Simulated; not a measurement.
TiO2:

```xyz
12
Lattice="4.8127 0.0000 0.0000 0.0000 4.8719 0.0000 -0.8629 0.0000 4.9666" Properties=species:S:1:pos:R:3 pbc="T T T"
Ti    1.1513    0.2573    1.0586
Ti    3.2300    2.6932    1.4247
Ti    2.7985    4.6146    3.9080
Ti    0.7198    2.1787    3.5419
O    -0.4276    0.8622    4.2293
O     3.9459    3.2981    3.2206
O     4.3774    4.0097    0.7373
O     0.0039    1.5738    1.7460
O     1.7406    3.6911    2.3183
O     2.6406    1.2552    0.1650
O     2.2092    1.1808    2.6483
O     1.3092    3.6167    4.8016
```

The cell comes from a database or a generator and needn't be the stable form of this composition.

| Quantity | Value |
| --- | --- |
| Program | unnamed code |
| Task | relaxation of cell and atoms |
| Functional | revPBE |
| Potentials or basis | built-in PAW |
| Cutoff | 420 eV (not typed: the program's choice for these potentials) |
| k mesh | 5 × 5 × 5 |
| Occupations | fermi-dirac, width 0.05 eV |
| Spin | no spin polarisation |

At the start: volume 9.70 Å³/atom.

Question: Where does the relaxation end?

Answer: It ends after 27 steps and the volume is 11.87 Å³/atom (+22.3 %); space group I4_1/amd (No. 141, to 0.05 Å).

The path:
| step | energy change (eV) | largest force (eV/Å) | volume (Å³) |
| --- | --- | --- | --- |
| 1 | 0.0000 | 0.1244 | 116.45 |
| 2 | -0.0799 | 0.1437 | 119.32 |
| 3 | -0.0888 | 0.1321 | 120.63 |
| 4 | -0.1018 | 0.1650 | 120.83 |
| 5 | -0.1116 | 0.0874 | 121.95 |
| 6 | -0.1190 | 0.0944 | 123.60 |
| 7 | -0.1372 | 0.1437 | 126.02 |
| 8 | -0.1214 | 0.5782 | 130.95 |
| 9 | -0.2725 | 0.1131 | 131.25 |
| 10 | -0.2770 | 0.0335 | 131.96 |
| 11 | -0.2767 | 0.0080 | 132.16 |
| 12 | -0.2766 | 0.0010 | 132.19 |
| 13 | -0.5072 | 0.0044 | 132.19 |
| 14 | -0.6048 | 0.0671 | 135.87 |
| 15 | -0.6755 | 0.5301 | 140.79 |
| 16 | -0.8915 | 0.0914 | 142.42 |
| 17 | -0.9282 | 0.0292 | 141.75 |
| 18 | -0.9298 | 0.0186 | 141.70 |
| 19 | -0.9325 | 0.0040 | 141.57 |
| 20 | -0.9323 | 0.0007 | 141.60 |
| 21 | -1.1348 | 0.0106 | 141.60 |
| 22 | -1.1664 | 0.0141 | 142.25 |
| 23 | -1.1670 | 0.0116 | 142.48 |
| 24 | -1.1672 | 0.0007 | 142.44 |
| 25 | -1.1728 | 0.0006 | 142.44 |
| 26 | -1.1731 | 0.0004 | 142.44 |
| 27 | -1.1732 | 0.0004 | 142.44 |

Final structure:
```yaml
crystal:
  lattice:
    - [5.32511, 0.00000, -0.88081]
    - [0.00000, 5.39778, 0.00000]
    - [-1.86373, 0.00000, 5.26391]
  atoms:
    - { symbol: Ti, position: [0.25000, 0.12497, 0.25000] }
    - { symbol: Ti, position: [0.75000, 0.62497, 0.25000] }
    - { symbol: Ti, position: [0.75000, 0.87503, 0.75000] }
    - { symbol: Ti, position: [0.25000, 0.37503, 0.75000] }
    - { symbol: O, position: [0.04410, 0.12505, 0.83826] }
    - { symbol: O, position: [0.95590, 0.62505, 0.66174] }
    - { symbol: O, position: [0.95590, 0.87495, 0.16174] }
    - { symbol: O, position: [0.04410, 0.37495, 0.33826] }
    - { symbol: O, position: [0.54411, 0.87496, 0.33825] }
    - { symbol: O, position: [0.45589, 0.37496, 0.16175] }
    - { symbol: O, position: [0.45589, 0.12504, 0.66175] }
    - { symbol: O, position: [0.54411, 0.62504, 0.83825] }
```

Caveat: the volume moved by over 15 %; the plane-wave basis is chosen anew once the cell has moved, so the energies of steps on either side of that aren't comparable; the pressure holds a Pulay correction of +0.6 GPa for the finite cutoff; the PAW data sets come from PBE, with cores solved anew for the run's functional, which leaves a small shift of forces and pressure.

The revPBE cell relaxation behind this (12 atoms in its input) took 3 min on 4 threads of Arm Neoverse V1, with a peak memory of 0.7 GiB. The command was `dft run input.yaml --threads 4 --pin off --max-ram 11264MiB --backend cpu --events-out ev --progress --plain --runs-dir out`. The host was shared with other jobs. The program was a development build.
